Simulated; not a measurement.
Crystal: BiTe3.

```
Bi Te
1.0
     2.15840    1.24615    8.29153
    -2.15840    1.24615    8.29153
     0.00000   -2.49230    8.29153
Bi Te
1 3
Cartesian
  0.0000 0.0000 15.1097
  0.0000 0.0000 4.8461
  0.0000 0.0000 0.5652
  0.0000 0.0000 19.3157
```

The cell comes from a database or a generator and needn't be the stable form of this composition.

- Program: an electronic-structure code
- Task: single point
- Functional: PBEsol
- Potentials or basis: all-electron LAPW, scalar-relativistic
- Cutoff: 186 eV (chosen from the basis error)
- Basis error allowed: 0.001 eV/atom
- k mesh: 7 × 7 × 7
- Occupations: fermi-dirac, width 0.05 eV
- Spin: no spin polarisation

On this cell: pressure -2.5 GPa; largest force 0.081 eV/Å; band gap on the k mesh none (metal or under the smearing width).

The same run follows on a disturbed copy (atoms moved at random, drawn with an rms of 0.05 Å):

```
Bi Te
1.0
     2.15840    1.24615    8.29153
    -2.15840    1.24615    8.29153
     0.00000   -2.49230    8.29153
Bi Te
1 3
Cartesian
  -0.0386 0.0131 15.0923
  0.0540 0.0243 4.8595
  -0.0219 -0.0170 0.5655
  -0.0093 -0.0476 19.3612
```

Question: What does the disturbed cell give?

Answer: The energy (extrapolated to zero smearing) moves by +2.9 meV/atom; pressure -2.4 GPa; largest force 0.208 eV/Å; band gap on the k mesh none (metal or under the smearing width).

Forces in eV/Å, atoms in the order of the input:
```
Bi   0.089 -0.057  0.179
Te  -0.117 -0.014  0.016
Te   0.062  0.084 -0.004
Te  -0.034 -0.013 -0.190
```

Stress tensor (GPa, compression positive):
```
-2.34 -0.26  0.54
-0.26 -2.15  0.14
 0.54  0.14 -2.70
```

Caveats: spin-orbit coupling is left out, which moves the levels of the heavy elements.

Of two timed runs behind this (PBEsol single point; inputs of 4 atoms), the shorter took 65 s of wall time and the longer 4.8 min, on 2 threads of Arm Neoverse V1. Launch command: `dft run input.yaml --threads 2 --pin off --max-ram 8192MiB --backend cpu --events-out ev --progress --plain --runs-dir out`. The hosts were shared with other jobs. The program was a development build.
